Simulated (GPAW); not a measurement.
Set up this calculation in GPAW 26.7.0, as an ASE script.

```yaml
Task: single point
Functional: PBE
Potentials_or_basis: GPAW PAW data sets (gpaw-data 1.2.1)
Cutoff: 600 eV
Basis: pw
k_mesh: 6 × 6 × 3
Occupations: fermi-dirac, width 0.05 eV
Spin: no spin polarisation
Maxiter: 50
```

Crystal: SnS2 (Berndtite-2T).

```
CELL_PARAMETERS angstrom
3.63900 0.00000 0.00000
-1.81950 3.15147 0.00000
0.00000 0.00000 5.86800
ATOMIC_POSITIONS crystal
Sn 0.00000 0.00000 0.00000
S 0.66667 0.33333 0.75000
S 0.33333 0.66667 0.25000
```

These files were run (other wordings do the same):

run.py

```python
from ase import Atoms
from ase.dft.bandgap import bandgap
from ase.io import write
from ase.units import GPa
from gpaw import GPAW, PW

atoms = Atoms(['Sn', 'S', 'S'],
              cell=[[3.639, 0.0, 0.0],
                    [-1.8195, 3.1514664444, 0.0],
                    [0.0, 0.0, 5.868]],
              scaled_positions=[[0.0, 0.0, 0.0],
                                [0.6666666667, 0.3333333333, 0.75],
                                [0.3333333333, 0.6666666667, 0.25]],
              pbc=True)

calc = GPAW(mode=PW(600),
            xc='PBE',
            kpts={'size': (6, 6, 3), 'gamma': True},
            occupations={'name': 'fermi-dirac', 'width': 0.05},
            nbands=24,
            convergence={'density': 1e-05, 'energy': 1e-05},
            maxiter=50,
            txt='gpaw.txt')
atoms.calc = calc
energy = atoms.get_potential_energy()
forces = atoms.get_forces()
stress = atoms.get_stress()
calc.write('gs.gpw')
write('result.traj', atoms)
print(f'Energy: {energy:.6f} eV')
print('Forces (eV/A):')
print(forces.round(4))
print('Stress (GPa):', (stress / GPa).round(3))
print('Fermi level:', round(calc.get_fermi_level(), 4), 'eV')
print(f'Gap: {bandgap(calc)[0]:.4f} eV, direct: {bandgap(calc, direct=True)[0]:.4f} eV')
```

Potentials or basis: GPAW PAW data sets (gpaw-data 1.2.1), pw.

Command:

```bash
$ OMP_NUM_THREADS=1 python run.py
```

It gave:

```json
{
 "Pressure": "4.0 GPa",
 "Largest force": "0.199 eV/Å",
 "Band gap on the k mesh": "1.44 eV, indirect (least direct gap 1.98 eV)"
}
```

Caveat: spin-orbit coupling is left out, which moves the levels of the heavy elements; an odd mesh through Γ misses points on the zone boundary, where band edges often lie; this functional lacks dispersion, which binds the layers, so the pressure and a relaxed spacing across them are unreliable.

Run time: 14 s on 1 thread of INTEL(R) XEON(R) PLATINUM 8581C CPU @ 2.10GHz (Emerald Rapids), with other jobs on the host, peak memory 0.17 GiB.
